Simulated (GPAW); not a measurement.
Runs of GPAW 26.7.0 on NbB2. Symmetry: P6/mmm, No. 191, hexagonal system. The conventional cell has a = 3.086 Å, b = 3.086 Å, c = 3.306 Å, α = 90.00°, β = 90.00°, γ = 120.00°. Around Nb (site symmetry 6/mmm) lie 12 B at 2.43 Å. Around B (site symmetry -6m2) lie 3 B at 1.78 Å. 

| task | level | potentials or basis | k mesh | cutoff (eV) | maxiter | ranks | exact-exchange share | band path | band points | mesh quality | gap on the mesh (eV) | pressure (GPa) |
| --- | --- | --- | --- | --- | --- | --- | --- | --- | --- | --- | --- | --- |
| single point | PBEh(alpha) | GPAW PAW data sets (gpaw-data 1.2.1), pw | 3 × 3 × 3 | 600 | 60 | 4 | 0.2 | - | - | coarse | none | - |
| band structure | LDA | JTH PAW 2.0, LDA, pw | 10 × 10 × 8 | 800 | 150 | - | - | GMKGALHA,LM,KH | 80 | not flagged | - | (a) |
| single point | PBEh(alpha) | GPAW PAW data sets (gpaw-data 1.2.1), pw | 3 × 3 × 3 | 600 | 60 | 4 | 0.35 | - | - | coarse | none | - |
| single point | PBEh(alpha) | GPAW PAW data sets (gpaw-data 1.2.1), pw | 3 × 3 × 3 | 600 | 60 | 4 | 0.5 | - | - | coarse | none | - |
| single point | PBE0 | GPAW PAW data sets (gpaw-data 1.2.1), pw | 3 × 3 × 3 | 600 | 60 | 4 | 0.25 | - | - | coarse | none | - |
| band structure | LDA | the program's PAW data sets (release 1.2.1) made for this functional, other valence, pw | 10 × 10 × 8 | 800 | 150 | - | - | GMKGALHA,LM,KH | 80 | not flagged | - | -1.2 |
| band structure | LDA | PAW data sets generated in the run's folder for this functional, pw | 10 × 10 × 8 | 800 | 150 | - | - | GMKGALHA,LM,KH | 80 | not flagged | - | -6.7 |
| band structure | LDA | the program's PAW data sets (release 1.2.1) made for this functional, pw | 10 × 10 × 8 | 800 | 150 | - | - | GMKGALHA,LM,KH | 80 | not flagged | - | -6.7 |

Alike in all rows: no spin polarisation; cell as given; smearing fermi-dirac 0.05 eV.

Question: Estimate the missing entries.

Answer: (a) -5.6.

Caveats: some runs use coarse meshes; exact exchange converges slowly with the k mesh, and this mesh is small (some runs); the PAW data sets were made with another functional, which shifts forces and pressure a little (some runs); the program truncates these outside data sets (some runs).

A k mesh can miss the band edges, and the runs leave out spin-orbit coupling on Nb.

A gap of «none» marks a metal or a gap under the smearing width.

The runs don't all hold the same shells in valence.

Runs at the PBE level aren't shown here.

Wall-clock times with 3 atoms in the input: LDA band structure (4 runs), 75 to 88 s each on one thread of Arm Neoverse V1; PBE0 single point, 3.1 min on 4 MPI ranks of Arm Neoverse V2; PBEh(alpha) single point (3 runs), 3.3 to 5.7 min each on 4 MPI ranks of Arm Neoverse V2. This isn't a like-for-like benchmark. The hosts were shared, so the times are rough.
